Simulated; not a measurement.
**Polymorphs of ZnCdS₂**

All numbers below come from an electronic-structure code, DFT PBE, scalar-relativistic, plane waves, PAW. All cells share a 420 eV cutoff and Γ-centred k meshes spaced at most 0.3 Å⁻¹ (0.19 for metals, 2π included).

Temperature and zero-point effects are left out. Larger cells and other orderings weren't all tried, so the list isn't exhaustive. For metals, differences of a few meV/atom aren't resolved. No run is spin-polarised.

```csv
#,started from,space group,atoms,V (Å³/atom),ΔE (meV/atom),gap on mesh (eV)
1,database cell,P-4m2 (No. 115),4,22.9,0,1.37
2,database cell,P3m1 (No. 156),4,23.0,15,1.32
3,sites of a reported NbSnS2 cell,P6_3/mmc (No. 194),8,23.3,520,0.00
```

The lowest structure: Space group P-4m2 (No. 115), tetragonal, a = 3.994 Å, c = 5.750 Å. Around Zn lie 4 S at 2.38 Å; around Cd lie 4 S at 2.55 Å; S is coordinated by 2 Zn at 2.38 Å and 2 Cd at 2.55 Å. Its energy against the elements is -0.721 eV/atom. The zero of energy is the lowest elemental structures computed at the same level; no fitted shifts are applied.

Space group P-4m2 (No. 115). a = 3.994 Å, b = 3.994 Å, c = 5.750 Å, α = 90.00°, β = 90.00°, γ = 90.00°
```json
{"atom": "Zn", "site": "1d", "symmetry": "-4m2", "x": "0.0000", "y": "0.0000", "z": "0.5000"}
{"atom": "Cd", "site": "1b", "symmetry": "-4m2", "x": "0.5000", "y": "0.5000", "z": "0.0000"}
{"atom": "S", "site": "2g", "symmetry": "2mm.", "x": "0.5000", "y": "0.0000", "z": "0.2750"}
```

The second: Space group P3m1 (No. 156), trigonal, a = 4.006 Å, c = 6.624 Å. Zn is coordinated by 4 S at 2.35–2.42 Å; around Cd lie 4 S at 2.52–2.56 Å; S on Wyckoff site b (1 atom of the primitive cell) is coordinated by 3 Zn at 2.42 Å and 1 Cd at 2.56 Å; S on Wyckoff site a (1 atom of the primitive cell) is coordinated by 1 Zn at 2.35 Å and 3 Cd at 2.52 Å.

Time and hardware: 10 of the runs behind this (inputs of 2 to 32 atoms) took 10 s to 3.2 min of wall time each (median 65 s), on 1 to 10 threads of Arm Neoverse V1 or Intel Xeon Platinum 8259CL (Skylake/Cascade Lake), where recorded. Launch command of the longest: `dft run input.yaml --threads 1 --pin off --max-ram 2560MiB --backend cpu --events-out ev --progress --plain --runs-dir out`. Some hosts were shared, so the times are rough. The program was a development build.
